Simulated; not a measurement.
**Single run: TeRh**

Input:

```yaml
crystal:
  lattice:
    - [4.02136211, 0.0, 0.0]
    - [-2.01068105, 3.48260037, 0.0]
    - [0.0, 0.0, 5.7044886]
  atoms:
    - { symbol: Te, position: [0.3333, 0.6667, 0.25] }
    - { symbol: Te, position: [0.6666, 0.3333, 0.75] }
    - { symbol: Rh, position: [0.0, 0.0, 0.0] }
    - { symbol: Rh, position: [0.0, 0.0, 0.5] }
  symmetry: { tolerance: 0.0003 }
kpoints:
  mp_grid: { grid: [5, 5, 3], shift: [0, 0, 0] }
magnetization:
  spin_polarized: false
scf:
  occupations: { method: fermi_dirac }
  max_iter: 100
hamiltonian:
  pseudopotentials: { kind: paw }
  xc: r2scan
basis:
  ecutwfcs: 500
output:
  forces: true
  stress: true
  eigenvalues: true
```

Launch command:

```bash
dft run input.yaml --threads 1 --pin off --max-ram 2560MiB --backend cpu --events-out ev --progress --plain --runs-dir out
```

Origin of the cell: a database entry, scaled a little.

Output:

```
Error: YAML parse error: error: line 23 column 3: unknown field `ecutwfcs`, expected one of ecutwfc, ecutrho_ratio, smooth_cutoff_half_width, xc_grid, low_memory, fft_grid_basis, precision, gaussian, splines
  --> <input>:23:3
   |
21 |   xc: r2scan
22 | basis:
23 |   ecutwfcs: 500
   |   ^ unknown field `ecutwfcs`, expected one of ecutwfc, ecutrho_ratio, smooth_cutoff_half_width, xc_grid, low_memory, fft_grid_basis, precision, gaussian, splines
24 | output:
25 |   forces: true
   |
```

Problem. What went wrong?

Solution. It holds a misspelt key: `basis.ecutwfc` typed as ecutwfcs. The input was rejected before any iteration.

The run behind this (4 atoms in its input) lasted 0.01 s of wall time on one thread of Arm Neoverse V2. The host was shared, and the program was a development build.
